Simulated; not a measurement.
# Si: the effect of strain

Si:

```xyz
2
Lattice="0.0000 2.7219 2.7219 2.6946 0.0000 2.7219 2.6946 2.7219 0.0000" Properties=species:S:1:pos:R:3 pbc="T T T"
Si    2.6946    2.7219    2.7219
Si    4.0419    4.0828    4.0828
```

The cell isn't the ideal one: strained by -1 %.

Alike in all runs:

| Quantity | Value |
| --- | --- |
| Program | unnamed code |
| Task | relaxation of the atoms |
| Functional | PBE |
| Potentials or basis | built-in PAW |
| Cutoff | 420 eV (not typed: the program's choice for these potentials) |
| k mesh | 8 × 8 × 8 |
| Occupations | fermi-dirac, width 0.05 eV |
| Spin | no spin polarisation |

Each run relaxes the cell or the atoms first.

| strain | gap on the mesh (eV) | pressure (GPa) |
| --- | --- | --- |
| -0.01 | ? | ? |
| 0.01 | 0.59 | 0.4 |
| 0.02 | 0.55 | -0.5 |

Task: What does the run with strain -0.01 give?

Result: gap on the mesh 0.50 eV; pressure 2.3 GPa.

Caveats: the relaxation stopped at its first step, so nothing moved; the thresholds are loose for stress.

A k mesh can miss the band edges.

Timing: 3 timed runs behind this (PBE relaxation; inputs of 2 atoms) needed 1 to 1.1 s of wall time each, on 2 threads of Arm Neoverse V1. The hosts were shared, so the times are rough. The program was a development build.
